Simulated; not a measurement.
# SnAs (Fm-3m): a series of runs, part 2 of 2

The steps go on from the part before.

## Step 5: Projected density of states, exchange-only PBE, non-collinear spin, ferromagnetic start

Contents of input.yaml:

```yaml
crystal:
  lattice:
    - [0.0, 2.8405, 2.8405]
    - [2.8405, 0.0, 2.8405]
    - [2.8405, 2.8405, 0.0]
  atoms:
    - { symbol: Sn, spin: 0.5, spin_axis: [0.0, 0.0, 0.5], position_ang: [0.0, 0.0, 0.0] }
    - { symbol: As, position_ang: [2.8405, 2.8405, 2.8405] }
hamiltonian:
  xc: { exchange: pbe, correlation: none }
  pseudopotentials: { kind: nc }
magnetization:
  noncollinear: true
  spin_orbit: false
kpoints:
  mp_grid: { grid: [8, 8, 8] }
scf:
  occupations: { method: methfessel_paxton, width: 0.1 }
  n_extra_bands: 6
output:
  forces: true
  stress: true
  eigenvalues: true
  dos: { projected: true, de: 0.05, nscf_kmesh: { grid: [12, 12, 12] } }
```

Potentials or basis: NC.

The run is started by

```sh
> dft run input.yaml --threads 1 --pin off --max-ram 2560MiB --backend cpu --events-out ev --progress --plain --runs-dir out
```

The program printed:

```text
Warning: RAYON_NUM_THREADS=1 ignored (pool sized by the plan → 1); use --threads N
scf.n_extra_bands = 6 over 29 filled bands (N_el = 29.0): the run solves 35 bands
Engine: dft, aarch64-unknown-linux-gnu
Pseudopotentials: kind: nc
Pseudopotential: Sn, nc, valence charge 14, recommended cutoff 979.609905 eV (normal), Sn.nc.paw
Pseudopotential: As, nc, valence charge 15, recommended cutoff 1142.878222 eV (normal), As.nc.paw
Functional definition: unnamed
  exchange = pbe_x
  correlation = 0
this run first makes a single point of its starting geometry on two collinear spin channels, or without spin where it has no moments, for its own SCFs to start from. `scf.lower_state_search: off` leaves that single point out
Crystal: 2 atoms, lattice volume = 45.837 Å³
Basis set: ecut = 1142.878222 eV, 4015 PW (Γ), exchange–correlation on 90×90×90 points (8 copies of the dense FFT grid, shifted against one another)
Bands: 19, of which v1, the nominal top of the filled ones, is band 15 counted from 1 (14 counted from 0)
Symmetry: 48 space group operations
Space group: Fm-3m (ITA 225), of the structure as read, at distance tolerance 3.6e-5 Å
Magnetic group: BNS 225.116 (UNI 1618), of the structure as read, at distance tolerance 3.6e-5 Å
k-points: 29 of 512
Non-local potential: Sn, projectors of the file, l = 0: 3, l = 1: 3, l = 2: 2, l = 3: 2
Non-local potential: As, projectors of the file, l = 0: 2, l = 1: 2, l = 2: 2
Initial density: superposition of atomic densities (chi_scale 0.1, normalization cell)
Starting moments: Σ|m| = 0.5 μB on 1 of 2 sites
Initial wavefunctions: pseudopotential atomic-orbital guess
Functional: x = pbe(κ = 0.804, μ = 0.2195149727645171), c = none
iter 1 solved again at ethr=2.04e-3 eV; its pass at ethr=3.10e-3 eV (dr2=5.93e-1 eV) is discarded
SCF iter   1: F=—  HF=-5023.834790 eV  |F-HF|=—  |Δ(HF+E_count)|=         —  Δρ=2.76e-2 (↑2.76e-2 ↓1.82e-2)  dr2=5.94e-1  dr2_m=1.40e-1  M=0.066 μB ∫|m|=0.074 μB  β_m=0.30  ethr=2.04e-3  ⟨swp⟩=2.1  Hψ=9471  notcnv=0
preconditioner: auto → none  [insulator: Δε(μ)=0.108 eV  Ē_g=18.039 eV  σ=0.100 eV  W_gap=0.62  n_scr=14 (ndim 8)  ℏωp=23.9 eV  f_vac=0.000  D(μ)=0.78/eV (n_scr^D=0)  ε∞_Penn≈2.8]
SCF iter   2: F=—  HF=-5023.705964 eV  |F-HF|=—  |Δ(HF+E_count)|=   1.29e-1  S|Δr|=    0.00e0  Δρ=1.63e-2 (↑1.63e-2 ↓1.33e-2)  dr2=1.00e-1  dr2_m=7.01e-2  M=0.061 μB ∫|m|=0.066 μB  β_m=0.30  ethr=2.04e-3  ⟨swp⟩=4.0  Hψ=2106  notcnv=0
preconditioner: auto → Kerker (q_TF=auto, 2.528 Å⁻¹)  [metal: Δε(μ)=0.076 eV  Ē_g=18.351 eV  σ=0.100 eV  W_gap=0.49  n_scr=14 (ndim 8)  ℏωp=23.9 eV  f_vac=0.000  D(μ)=0.93/eV (n_scr^D=8)]
spin=Collinear: Kerker preconditioning applied to the charge; magnetization (m = ρ↑ − ρ↓) channel mixes plain (no charge-response kernel on spin).
SCF iter   3: F=—  HF=-5023.704938 eV  |F-HF|=—  |Δ(HF+E_count)|=   1.03e-3  S|Δr|=    0.00e0  Δρ=1.07e-2 (↑9.34e-3 ↓1.07e-2)  dr2=2.33e-2  dr2_m=3.54e-2  M=0.058 μB ∫|m|=0.059 μB  β_m=0.30  ethr=3.46e-4  ⟨swp⟩=4.5  Hψ=2504  notcnv=0  defer=14
[... 20 lines left out ...]
iter 1 solved again at ethr=6.36e-8 eV; its pass at ethr=3.10e-3 eV (dr2=1.85e-5 eV) is discarded
SCF iter   1: F=—  HF=-5023.721105 eV  |F-HF|=—  |Δ(HF+E_count)|=         —  Δρ=1.27e-6  dr2=3.24e-10  dr2_m=7.22e-12  ethr=6.36e-8  |M|=8.13e-6 ∫|m|=1.13e-5 μB  |m|>n=0.0e0 m-floor=0.0e0 τ_xc=0.0e0  β_m=0.30  ⟨swp⟩=7.5  Hψ=11266  notcnv=0
eigensolver tolerance schedule: the retry pair's looser diagonalisation over-reported the residual by 56932.89 of it (diagonalisation noise at an unbounded share of the residual, at the tolerance the schedule requests for it); recorded, not acted on — ethr = c·dr2/N_el stays at c = 1.0e-1
preconditioner: auto → Kerker (q_TF=auto, 2.528 Å⁻¹)  [metal: Δε(μ)=0.070 eV  Ē_g=17.399 eV  σ=0.100 eV  W_gap=0.46  n_scr=14 (ndim 8)  ℏωp=23.9 eV  f_vac=0.003  D(μ)=1.40/eV (n_scr^D=14)]
spin=Noncollinear: Kerker preconditioning applied to the charge; magnetization (m_x, m_y, m_z) channels mix plain (no charge-response kernel on spin).
SCF iter   2: F=-5023.721109 eV  HF=-5023.721109 eV  |F-HF|=2.36e-11  |Δ(HF+E_count)|=   3.46e-6  S|Δr|=    0.00e0  Δρ=5.31e-7  dr2=9.63e-11  dr2_m=5.57e-12  ethr=1.12e-12  |M|=6.82e-6 ∫|m|=8.62e-6 μB  |m|>n=0.0e0 m-floor=0.0e0 τ_xc=0.0e0  ⟨swp⟩=15.9  Hψ=7059  notcnv=0
WARN: the starting moments were not kept: the SCF closed with an absolute magnetisation of 8.6e-6 μB, where they sum to 0.5 μB in size (1 site). That is at most 0.1 of that sum. Measured as dr2_m measures the in/out step, that magnetisation stands 5.8e-12 eV from none, at or under the dr2_threshold of 1.0e-7 eV: it is no larger than a step whose dr2_m would equal this threshold. The system may hold no moment; this SCF shows only that its start led to no more than that. This SCF took its magnetisation from a saved state (the deck's checkpoint.read, a session's seed or a resume), or from the single point or search that the run made first, and not from the starting moments. Where the run's atoms have moved since that state, how it is taken is a key of its own (checkpoint.density_extrapolation: follow_atoms, where typed, takes the whole of its magnetisation to them with its atoms, but for some exceptions; the density_extrapolation keyword of a session's seed is the same key). To be rid of a resumed run's state, run its deck in a fresh run directory. To be rid of the state of a single point that the run made first, give starting moments in the input or, where a deck that gives them still makes one, type scf.lower_state_search: off. To try another start, run it without that state.
SCF 2 converged in 2 iterations: F = -5023.721109 eV  dr2 = 9.63e-11
NSCF: frozen V_eff on 72 k-points
SCF converged after 2 iterations
Stability not checked: this state was not tested for a lower state beside it, because cold or Methfessel-Paxton smearing, or corrected tetrahedra, fill the levels in a way that the test cannot read (fill_not_monotonic; see scf.lower_state_search)
Magnetization: |M| = 0.0000 μB,  M = (+0.0000, +0.0000, -0.0000) μB
Absolute magnetization: 0.0000 μB (∫|m|)
Moment direction: held on its axis by an average over the rotations of spin about it
  site 0: m = (+0.0000, +0.0000, -0.0000) μB, |m| = 0.0000 μB  (R = 1.17 Å)
  site 1: m = (+0.0000, +0.0000, +0.0000) μB, |m| = 0.0000 μB  (R = 1.17 Å)
Free energy (F): -5023.721109 eV
Harris-Foulkes:  -5023.721109 eV  (|F-HF|=2.36e-11)
Internal energy: -5023.719707 eV  (E = F + TS)
E sigma→0 (E₀):  -5023.720758 eV
Entropy (-TS):   -0.001402 eV (-0.701 meV/atom)
Fermi energy:    13.164828 eV
--- Per-component energies (eV) ---
  E_band       = -231.150200
  E_kinetic    = 3421.062712
  E_local      = -3197.051351  (includes V_loc(G=0)·N_el)
  E_nonlocal   = -2263.989792
  E_hartree    = 1276.464381
  E_xc         = -1233.878799
  E_vxc        = -744.100037  (∫ρ·V_xc dr)
  E_ewald      = -3026.326858
  E_smearing   = -0.001402  (= −TS)
  E_closure    = -0.000000  (closes the sum)
  Σ components = -5023.721109   (vs F -5023.721109, Δ=0.00e0)
--- Forces (eV/Å), atoms counted from 1 ---
  atom   1  Sn     0.00000000    -0.00000000    -0.00000000
  atom   2  As     0.00000000     0.00000000    -0.00000000
  max |Σ_I F_I| component: 1.33e-23 eV/Å
--- Stress (GPa, compression-positive) ---
       17.262499       0.000000      -0.000000
        0.000000      17.262499      -0.000000
       -0.000000      -0.000000      17.262499
  P = ⅓ Tr σ = 17.2625 GPa (172.625 kbar)
--- Band table (eV; the first three rows and the last of 29) ---
  k-point 0: bands = ["-21.8808", "-21.8808", "-21.8808", "-21.8808", "-21.8748", "-21.8748", "-21.8748", "-21.8748", "-21.8748", "-21.8748", "-8.2304", "-8.2304", "-8.2304", "-8.2304", "-8.2254", "-8.2254", "-8.2254", "-8.2254", "-8.2254", "-8.2254", "-0.1212", "-0.1212", "10.5996", "10.5996", "12.0620", "12.0620", "12.0620", "12.0620", "12.0620", "12.0620", "18.7684", "18.7684", "18.7684", "18.7685", "18.7685"]
  k-point 1: bands = ["-21.8807", "-21.8807", "-21.8807", "-21.8807", "-21.8748", "-21.8748", "-21.8747", "-21.8747", "-21.8747", "-21.8747", "-8.2328", "-8.2328", "-8.2328", "-8.2328", "-8.2248", "-8.2248", "-8.2222", "-8.2222", "-8.2222", "-8.2222", "0.0679", "0.0679", "9.2128", "9.2128", "12.0906", "12.0906", "12.0906", "12.0906", "13.0958", "13.0958", "17.7624", "17.7624", "17.7624", "17.7624", "17.8733"]
  k-point 2: bands = ["-21.8805", "-21.8805", "-21.8805", "-21.8805", "-21.8746", "-21.8746", "-21.8743", "-21.8743", "-21.8743", "-21.8743", "-8.2396", "-8.2396", "-8.2396", "-8.2396", "-8.2237", "-8.2237", "-8.2134", "-8.2134", "-8.2134", "-8.2134", "0.6175", "0.6175", "7.2593", "7.2593", "12.2057", "12.2057", "12.2057", "12.2057", "13.9662", "13.9662", "16.2810", "16.2810", "16.2811", "16.2811", "16.7594"]
  k-point 28: bands = ["-21.8810", "-21.8810", "-21.8800", "-21.8800", "-21.8742", "-21.8742", "-21.8742", "-21.8742", "-21.8730", "-21.8730", "-8.2705", "-8.2705", "-8.2312", "-8.2312", "-8.2154", "-8.2154", "-8.2154", "-8.2154", "-8.1901", "-8.1901", "2.7595", "2.7595", "6.0501", "6.0501", "8.3783", "8.3783", "8.3783", "8.3783", "14.1218", "14.1218", "15.4695", "15.4695", "19.5055", "19.5055", "19.5055"]
```

pdos.tsv:

```text
# format = dft-pdos/7
# g_bin_mean(E): the states in a bin one row spacing wide, centred on E, divided by that spacing. States that the method places at a single energy (under output.dos.method: tetrahedron, those of a tetrahedron whose four corners have one energy) are counted whole in the row whose bin holds that energy (on the edge of two bins, in the lower row). The sum of g_bin_mean over a run of rows, times the row spacing, is the number of states from half a spacing under the first of them to half a spacing over the last (a plain sum, not the trapezoid rule).
[... 4265 lines left out ...]
-1.023247	8.211306e-1	2.737102e-1	2.737102e-1	2.737102e-1
-0.973247	7.9610
```

Run time: 1.9 min. Hardware: 1 thread of Arm Neoverse V2, shared host; peak memory 0.72 GiB.

What came out:

```yaml
Free_energy: -5023.7211 eV
Pressure: 17.3 GPa
Band_gap_on_the_k_mesh: none (metal or under the smearing width)
Net_moment: 0.00 μB per cell
Absolute_moment: 0.00 μB per cell
Density_of_states_at_the_Fermi_level: 0.75 states/eV per cell
```

States per cell in windows of 1 eV (zero at the Fermi level; states under -8 eV left out):
```csv
from (eV),total,As 4p,Sn 5p,Sn 5s,As 4s
-8.0,0.97,0.31,0.04,0.55,0.07
-7.0,0.57,0.16,0.03,0.27,0.10
-6.0,0.36,0.13,0.09,0.09,0.05
-5.0,0.66,0.31,0.25,0.06,0.03
-4.0,1.06,0.58,0.40,0.05,0.03
-3.0,1.20,0.71,0.39,0.05,0.03
-2.0,1.21,0.77,0.31,0.07,0.03
-1.0,0.75,0.41,0.19,0.10,0.03
0.0,0.92,0.39,0.27,0.18,0.04
1.0,0.40,0.07,0.25,0.02,0.04
2.0,1.11,0.19,0.72,0.03,0.10
3.0,1.12,0.25,0.47,0.04,0.06
4.0,1.07,0.26,0.40,0.04,0.03
5.0,0.87,0.23,0.33,0.02,0.01
6.0,0.42,0.13,0.17,0.01,0.01
7.0,0.12,0.04,0.06,0.00,0.00
```

Moments on the atoms (μB; x, y, z):
```
Sn  0.00 0.00 0.00
As  0.00 0.00 0.00
```

Caveat: the potentials were made for another functional, which shifts forces and pressure; so large a pressure means that the cell lies far from this level's equilibrium, or that cutoff or potentials fall short; the starting moments weren't kept.

## Step 6: Projected density of states, exchange-only PBE, non-collinear spin, ferromagnetic start

Edit input.yaml of step 5 so:

```diff
@@ -6,4 +6,4 @@
   atoms:
-    - { symbol: Sn, spin: 0.5, spin_axis: [0.0, 0.0, 0.5], position_ang: [0.0, 0.0, 0.0] }
-    - { symbol: As, position_ang: [2.8405, 2.8405, 2.8405] }
+    - { symbol: Sn, position: [0.0, 0.0, 0.0], spin: 0.5, spin_axis: [0.5, 0.0, 0.0] }
+    - { symbol: As, position: [0.5, 0.5, 0.5] }
 hamiltonian:
```

Potentials or basis: NC.

The run is started by

```sh
> dft run input.yaml --threads 1 --pin off --max-ram 2560MiB --backend cpu --events-out ev --progress --plain --runs-dir out
```

It took 1.9 min on 1 thread of Arm Neoverse V2, shared host; peak memory 0.72 GiB.

The run converged. Its results:

```
Free energy                          : -5023.7211 eV
Pressure                             : 17.3 GPa
Band gap on the k mesh               : none (metal or under the smearing width)
Net moment                           : 0.00 μB per cell
Absolute moment                      : 0.00 μB per cell
Density of states at the Fermi level : 0.75 states/eV per cell
```

Levels at points of the mesh, in eV from the Fermi level:
```
             k point  band 26  band 27  band 28  band 29  band 30  band 31
  (0.00, 0.00, 0.00)    -1.10    -1.10    -1.10    -1.10    -1.10     5.60
 (0.00, 0.00, -0.50)    -0.58    -0.58    -0.58     1.14     1.14     1.47
(0.00, -0.50, -0.50)    -5.55    -3.30    -3.30    -3.30    -3.30     3.15
```

States per cell in windows of 1 eV (zero at the Fermi level; states under -8 eV left out):
| from (eV) | total | As 4p | Sn 5p | Sn 5s | As 4s |
| --- | --- | --- | --- | --- | --- |
| -8.0 | 0.97 | 0.31 | 0.04 | 0.55 | 0.07 |
| -7.0 | 0.57 | 0.16 | 0.03 | 0.27 | 0.10 |
| -6.0 | 0.36 | 0.13 | 0.09 | 0.09 | 0.05 |
| -5.0 | 0.66 | 0.31 | 0.25 | 0.06 | 0.03 |
| -4.0 | 1.06 | 0.58 | 0.40 | 0.05 | 0.03 |
| -3.0 | 1.20 | 0.71 | 0.39 | 0.05 | 0.03 |
| -2.0 | 1.21 | 0.77 | 0.31 | 0.07 | 0.03 |
| -1.0 | 0.75 | 0.41 | 0.19 | 0.10 | 0.03 |
| 0.0 | 0.92 | 0.39 | 0.27 | 0.18 | 0.04 |
| 1.0 | 0.40 | 0.07 | 0.25 | 0.02 | 0.04 |
| 2.0 | 1.11 | 0.19 | 0.72 | 0.03 | 0.10 |
| 3.0 | 1.12 | 0.25 | 0.47 | 0.04 | 0.06 |
| 4.0 | 1.07 | 0.26 | 0.40 | 0.04 | 0.03 |
| 5.0 | 0.87 | 0.23 | 0.33 | 0.02 | 0.01 |
| 6.0 | 0.42 | 0.13 | 0.17 | 0.01 | 0.01 |
| 7.0 | 0.12 | 0.04 | 0.06 | 0.00 | 0.00 |

Moments on the atoms (μB; x, y, z):
```
Sn  0.00 0.00 0.00
As  0.00 0.00 0.00
```

Caveat: the potentials were made for another functional, which shifts forces and pressure; so large a pressure means that the cell lies far from this level's equilibrium, or that cutoff or potentials fall short; the starting moments weren't kept.

## Step 7: The runs side by side

```tsv
task	level	potentials or basis	spin	cell	cutoff (eV)	smearing	broadening	gap on the mesh (eV)	pressure (GPa)
density of states	r2SCAN+rVV10	built-in PAW earlier set	off	as given	640	gaussian 0.01 eV	-	-	1.8
optical spectrum	PBE+D4	PseudoDojo stringent (PBE files)	off	volume scaled by 0.88	1415	fermi-dirac 0.05 eV	0.1 eV	none	-
projected density of states	exchange-only PBE	NC	non-collinear, ferromagnetic start	as given	1143	methfessel-paxton 0.1 eV	-	none	17.3
```

Alike in all rows: k mesh 8 × 8 × 8.

Caveats: the PAW data sets come from PBE, with cores solved anew for the run's functional, which leaves a small shift of forces and pressure (some runs); spectra need much finer meshes, so this one isn't converged (some runs); independent-particle spectra lack excitons (some runs); the intraband (Drude) part of a metal's response may be missing (some runs); pairwise dispersion overbinds metals, which lowers pressure and volume (some runs); the potentials were made for another functional, which shifts forces and pressure (some runs); so large a pressure means that the cell lies far from this level's equilibrium, or that cutoff or potentials fall short (some runs).

Absolute energies hang on the potentials; compare differences alone.
